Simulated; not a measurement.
Crystal: LaAlGe.

```
CELL_PARAMETERS angstrom
-2.16800 2.16800 7.41400
2.16800 -2.16800 7.41400
2.16800 2.16800 -7.41400
ATOMIC_POSITIONS crystal
La 0.50000 0.00000 0.50000
La 0.75000 0.75000 0.00000
Ge 0.91600 0.41600 0.50000
Ge 0.16600 0.16600 0.00000
Al 0.08230 0.58230 0.50000
Al 0.33230 0.33230 0.00000
```

* Program: an electronic-structure code
* Task: relaxation of cell and atoms
* Functional: PBEsol
* Dispersion: D4
* Potentials or basis: built-in PAW
* Cutoff: 420 eV (not typed: the program's choice for these potentials)
* k mesh: 9 × 9 × 9
* Occupations: fermi-dirac, width 0.05 eV
* Spin: no spin polarisation

At the start: volume 23.23 Å³/atom.

Task: Where does the relaxation end?

Result: It ends after 5 steps and the volume is 22.41 Å³/atom (-3.5 %); space group I4_1md (No. 109, to 0.05 Å).

Step by step:
| step | energy change (eV) | largest force (eV/Å) | volume (Å³) |
| --- | --- | --- | --- |
| 1 | 0.0000 | 0.0815 | 139.39 |
| 2 | -0.0416 | 0.0453 | 133.09 |
| 3 | -0.0454 | 0.0133 | 134.54 |
| 4 | -0.0455 | 0.0053 | 134.46 |
| 5 | -0.0448 | 0.0053 | 134.46 |

Final structure:
```cif
data_structure
_symmetry_space_group_name_H-M 'P 1'
_symmetry_Int_Tables_number 1
_cell_length_a 7.9413
_cell_length_b 7.9413
_cell_length_c 7.9413
_cell_angle_alpha 148.738
_cell_angle_beta 148.738
_cell_angle_gamma 44.797
_cell_volume 134.46
loop_
_atom_site_label
_atom_site_type_symbol
_atom_site_fract_x
_atom_site_fract_y
_atom_site_fract_z
_atom_site_occupancy
La1 La 0.49913 0.99913 0.50000 1
La2 La 0.74913 0.74913 0.00000 1
Ge1 Ge 0.91629 0.41629 0.50000 1
Ge2 Ge 0.16629 0.16629 0.00000 1
Al1 Al 0.08288 0.58288 0.50000 1
Al2 Al 0.33288 0.33288 0.00000 1
```

Caveat: the plane-wave basis is chosen anew once the cell has moved, so the energies of steps on either side of that aren't comparable; pairwise dispersion overbinds metals, which lowers pressure and volume; the PAW data sets come from PBE, with cores solved anew for the run's functional, which leaves a small shift of forces and pressure.

Cost: the PBEsol+D4 cell relaxation behind this (6 atoms in its input) took 2.3 min (wall time) on 2 threads of Arm Neoverse V1, with a peak memory of 0.59 GiB. Command: `dft run input.yaml --threads 2 --pin off --max-ram 5632MiB --backend cpu --events-out ev --progress --plain --runs-dir out`. The host was shared, so the time is rough. The program was a development build.
